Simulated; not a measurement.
## BaPtSi3

Method: PBE, scalar-relativistic; no spin polarisation; PAW, 420 eV, 10×10×10 k-mesh, Gaussian smearing of 0.05 eV; PAW files: the program's generated set soft_2.

```
Ba Pt Si
1.0
    -2.22020    2.22020    5.04321
     2.22020   -2.22020    5.04321
     2.22020    2.22020   -5.04321
Ba Pt Si
1 1 3
Direct
  0.60117 0.60117 0.00000
  0.24933 0.24933 0.00000
  0.99404 0.99404 0.00000
  0.35713 0.85713 0.50000
  0.85713 0.35713 0.50000
```

The chain of runs began from a structure of the Materials Project database, expanded in volume; all values here are this work's own. Such entries can be computed or ordered models and not known phases.

Path: Γ–X–P–N–Γ–M–S | S0–Γ | X–R | G–M, with Γ = (0.000, 0.000, 0.000), X = (0.000, 0.000, 0.500), P = (0.250, 0.250, 0.250), N = (0.000, 0.500, 0.000), M = (0.500, 0.500, -0.500), S = (0.298, 0.702, -0.298), S0 = (-0.298, 0.298, 0.298), R = (-0.097, 0.097, 0.500), G = (0.500, 0.500, -0.097) in reciprocal vectors of the calculation's cell.

Task: Is it a metal or an insulator, and if it has a gap, where are the band edges on this path?

Result: A metal: bands cross the Fermi level.

Bands as a text map, energy in eV from the Fermi level (dashes), each leg drawn with the same width:
```
  3.71 |               * ***  *   *   * *******   ***   *      **  ***  *****
  3.43 |   *  *        ** *    * *     *  * *  **********        *   **   *  
  3.14 |  *  *           ***    *          *   *********          *   ** * **
  2.86 |    *           *      *        ******** *                 **  ** ***
  2.57 |  ** ****          ** ***           **   *     *    ******   *  ***  
  2.29 |    **   **      *  ***  *        ** ****     ***         ****   ****
  2.00 | * *       *      ******* *      * *****    **   *            *   ***
  1.71 |  *         ******       * *   ** *  *******    *              *     
  1.43 |**                        ***** *****            ***          * *****
  1.14 |    *                        *** *  *   *                            
  0.86 |                  *           ***    * * *                        *  
  0.57 |*                          ***        * * **      **           * *   
  0.29 | *                 *      **          *  *  *    *              **   
  0.00 |-*-*----------------***--*-----------*----**--------------------*-*--
 -0.29 |  *                  **** *       ***  *    **  **             *   **
 -0.57 |                   **  *         *            **                *    
 -0.86 |  **              * *** **              *    ***              **     
 -1.14 |  ***            * *   *        *        *   *  *            *   *   
 -1.43 |    *           * *     ***               *** *          **** **     
 -1.71 | **********    * *             *      ****    ****  *****         *  
 -2.00 |**   **************************     **    ** *   ******   ****       
 -2.29 |       ******           **    ******      ***  *    ********* *    **
 -2.57 |                       *  *  * ** ********   ** **           *     **
 -2.86 |***********         ***  ******      *            *********** **  *  
 -3.14 |   *   ************** ***             *        ***  **************   
 -3.43 |  ****************   *                 **     ****  *****            
 -3.71 |*** **            *     **************** ***********     *****    ***
 -4.00 |   *   *********   *****      **        **   **     *****     * **   
        Γ      X      P      N      Γ      M      SS       ΓX      RG       M
```

For elements this heavy, spin–orbit coupling would shift levels and gaps; it isn't included here.

The PBE single point behind this (5 atoms in its input) took 64 s on 4 threads of Arm Neoverse V1, with a peak memory of 0.9 GiB. Launch command: `dft run input.yaml --threads 4 --pin off --max-ram 7168MiB --backend cpu --events-out ev --progress --plain --runs-dir out`. The host was shared, so the time is rough. The program was a development build.
